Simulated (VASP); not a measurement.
YScO3:

```
CELL_PARAMETERS angstrom
3.59059 0.00000 0.00000
-1.79529 3.10954 0.00000
0.00000 0.00000 12.44424
ATOMIC_POSITIONS crystal
Y 0.00000 0.00000 0.50000
Y 0.00000 0.00000 0.00000
Sc 0.66667 0.33333 0.75000
Sc 0.33333 0.66667 0.25000
O 0.66667 0.33333 0.58309
O 0.66667 0.33333 0.91691
O 0.00000 0.00000 0.75000
O 0.00000 0.00000 0.25000
O 0.33333 0.66667 0.41691
O 0.33333 0.66667 0.08309
```

The cell comes from a database or a generator and needn't be the stable form of this composition.

| Property | Result |
| --- | --- |
| Program | VASP 6.6.1 |
| Task | relaxation of cell and atoms |
| Functional | LDA |
| Potentials or basis | VASP PAW LDA potentials, release 64 (Y_sv, Sc_sv, O) |
| Cutoff | 600 eV |
| k mesh | 6 × 6 × 2 |
| Occupations | gaussian, width 0.02 eV |
| Spin | no spin polarisation |

At the start: pressure -10.3 GPa; volume 13.89 Å³/atom.

How do energy, volume and symmetry change on relaxing?

Over 9 steps the energy falls by 32.1 meV/atom and the volume is 12.97 Å³/atom (-6.7 %); space group P6_3/mmc (No. 194, to 0.05 Å).

Step by step:
| step | energy change (eV) | largest force (eV/Å) | pressure (GPa) | volume (Å³) |
| --- | --- | --- | --- | --- |
| 1 | 0.0000 | 0.1593 | -10.34 | 138.94 |
| 2 | 0.0017 | 0.0757 | 13.10 | 121.69 |
| 3 | -0.3132 | 0.1311 | -0.11 | 129.92 |
| 4 | -0.3132 | 0.1303 | 0.13 | 129.75 |
| 5 | -0.3184 | 0.0599 | 0.12 | 129.69 |
| 6 | -0.3212 | 0.0453 | 0.10 | 129.60 |
| 7 | -0.3212 | 0.0411 | 0.10 | 129.60 |
| 8 | -0.3212 | 0.0326 | -0.16 | 129.78 |
| 9 | -0.3214 | 0.0020 | -0.03 | 129.70 |

Final structure:
```cif
data_structure
_symmetry_space_group_name_H-M 'P 1'
_symmetry_Int_Tables_number 1
_cell_length_a 3.5237
_cell_length_b 3.5237
_cell_length_c 12.0616
_cell_angle_alpha 90.000
_cell_angle_beta 90.000
_cell_angle_gamma 120.000
_cell_volume 129.70
loop_
_atom_site_label
_atom_site_type_symbol
_atom_site_fract_x
_atom_site_fract_y
_atom_site_fract_z
_atom_site_occupancy
Y1 Y 0.00000 0.00000 0.50000 1
Y2 Y 0.00000 0.00000 0.00000 1
Sc1 Sc 0.66667 0.33333 0.75000 1
Sc2 Sc 0.33333 0.66667 0.25000 1
O1 O 0.66667 0.33333 0.58169 1
O2 O 0.66667 0.33333 0.91831 1
O3 O 0.00000 0.00000 0.75000 1
O4 O 0.00000 0.00000 0.25000 1
O5 O 0.33333 0.66667 0.41831 1
O6 O 0.33333 0.66667 0.08169 1
```

Timing: the LDA cell relaxation behind this (10 atoms in its input) took 8.8 min on one MPI rank of Intel Xeon 6975P-C (Granite Rapids). The command was `mpirun -np 1 vasp_std > vasp.out`. The host was shared with other jobs, which can slow a run.
